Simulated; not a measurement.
# TlBiSe₂, space group R-3m: a calculation of the dielectric tensor and Born charges

Computed with the Python package of the program (0.2.0).

Typed at the interpreter:
```pycon
>>> import dft as az
>>> import numpy as np
>>> KMESH = (6, 6, 6)
>>> TOLERANCE = 1e-09
>>> SMEARING = "fixed"
>>> tlbise2 = (
...     az.Lattice.of([2.141164, 1.236202, 7.584981], [-2.141164, 1.236202, 7.584981], [0.0, -2.472403, 7.584981])
...     .atom("Tl", [0.5, 0.5, 0.5])
...     .atom("Bi", [0.0, 0.0, 0.0])
...     .atom("Se", [0.738804, 0.738804, 0.738804])
...     .atom("Se", [0.261196, 0.261196, 0.261196])
... )
>>> setup = (
...     tlbise2.calculation()
...     .functional(az.Functional.PBESOL)
...     .kpoints(*KMESH)
...     .scf(tolerance=TOLERANCE)
...     .occupations(SMEARING)
...     .dielectric()
... )
>>> res = setup.run(threads=1, pin="off")
DeckWarning: basis.ecutwfc = 420 eV, auto-derived from the records' recommended cutoffs: set by Tl (normal level)
>>> response = res.dielectric
>>> eps = np.asarray(response.eps_inf)
>>> print(f"mean eps_inf {np.trace(eps) / 3:.3f}, fraction of exact exchange 1/eps = {3 / np.trace(eps):.3f}")
mean eps_inf 20.451, fraction of exact exchange 1/eps = 0.049
>>> print(np.array2string(eps, precision=3, suppress_small=True))
[[20.525  0.     0.   ]
 [ 0.    20.525 -0.   ]
 [ 0.    -0.    20.303]]
>>> for index, (site, z) in enumerate(zip(res.lattice.sites, response.zstar_e)):
...     print("Born charge tensor of", site.symbol, index)
...     print(np.round(z, 3) + 0.0)
...
Born charge tensor of Tl 0
[[1.915 0.    0.   ]
 [0.    1.915 0.   ]
 [0.    0.    4.064]]
Born charge tensor of Bi 1
[[7.052 0.    0.   ]
 [0.    7.052 0.   ]
 [0.    0.    2.874]]
Born charge tensor of Se 2
[[-4.484  0.     0.   ]
 [ 0.    -4.484  0.   ]
 [ 0.     0.    -3.469]]
Born charge tensor of Se 3
[[-4.484  0.     0.   ]
 [ 0.    -4.484  0.   ]
 [ 0.     0.    -3.469]]
>>> print(f"charge neutrality missed by {response.zstar_sum_residual_pre_e:.4f} e before the sum rule")
charge neutrality missed by 0.0109 e before the sum rule
```

Notes:
- Under fixed occupations the level called the Fermi level is the highest filled one on the SCF mesh; off the mesh a filled band can lie a little above it.
- Averages over directions belong to no single polarisation, least of all in layered crystals.
- Pressure is positive in compression.
- Spin-orbit coupling, which matters for elements this heavy, is left out.
- The structure comes from a database of computed cells and needn't be a stable or known phase.
- Warnings are shown shortened and without file and line.
- This is the electronic (clamped-ion) response; a semilocal gap that is too small tends to raise it. The typed mesh is that of the SCF; the response is solved on denser meshes that the run picks.
- The whole script took 8.9 min on 1 thread of Arm Neoverse V2, with other jobs on the host, peak memory 2.1 GiB.
